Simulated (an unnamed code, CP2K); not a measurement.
## Fitting the LDA energy curve of LaBi

It takes space group Fm-3m (No. 225, cubic). Conventional cell: a = 6.565 Å, b = 6.565 Å, c = 6.565 Å, α = 90.00°, β = 90.00°, γ = 90.00°. Bi (site symmetry m-3m) is surrounded by 6 La at 3.28 Å. Around La (site symmetry m-3m) lie 6 Bi at 3.28 Å.

The cell was scaled at fixed shape and fractions and run with CP2K, GTH_POTENTIALS Bi GTH-PADE-q5, La GTH-PADE-q11; TZVP-MOLOPT-PBE-GTH, TZVP-MOLOPT-SR-GTH basis; LDA, k mesh 7 × 7 × 7 on the cell of 2 atoms, fermi-dirac occupations of 0.01 eV, no spin polarisation, no spin-orbit coupling. Energies are those that the program minimises, any entropy of the smearing included. For a metal such a mesh isn't converged to the digits shown.

```tsv
V (Å³/atom)	energy over the lowest row (meV/atom)
33.2462	7.77
33.9536	1.03
34.6609	0.00
35.3683	4.10
36.0757	?
36.7830	25.62
37.4904	42.13
```

Q: Fit the third-order Birch-Murnaghan form, give V0, B0 and B′, and predict the energy left open.

A: With y = (V0/V)^(2/3), E = E0 + (9 V0 B0/16) [(y - 1)³ B′ + (y - 1)² (6 - 4y)]. Least squares through the rows shown give V0 = 34.4394 Å³/atom, E0 = -0.26 meV, B0 = 58.44 GPa (1 eV/Å³ = 160.218 GPa) and B′ = 4.33, with a largest miss of 0.01 meV. At V = 36.0757 the form with these constants gives 12.80 meV; the run gave 12.80 meV an atom. Other set-ups at this level, from all their volumes (Å³/atom, GPa): unnamed code, all-electron LAPW, scalar-relativistic: V0 34.391, B0 56.77. Measured volume: 35.61 Å³/atom (arxiv:1604.08945), so the fit lies -3.3 % from it. Measured modulus: 52 GPa (arxiv:1607.03560), so the fit lies +12.4 % from it. The runs are for a static lattice.

Wall times with 2 atoms in the input: LDA equation of state in the unnamed code, 26 s on 2 threads, on Arm Neoverse V2. The hosts were shared with other jobs. The unnamed code was a development build.
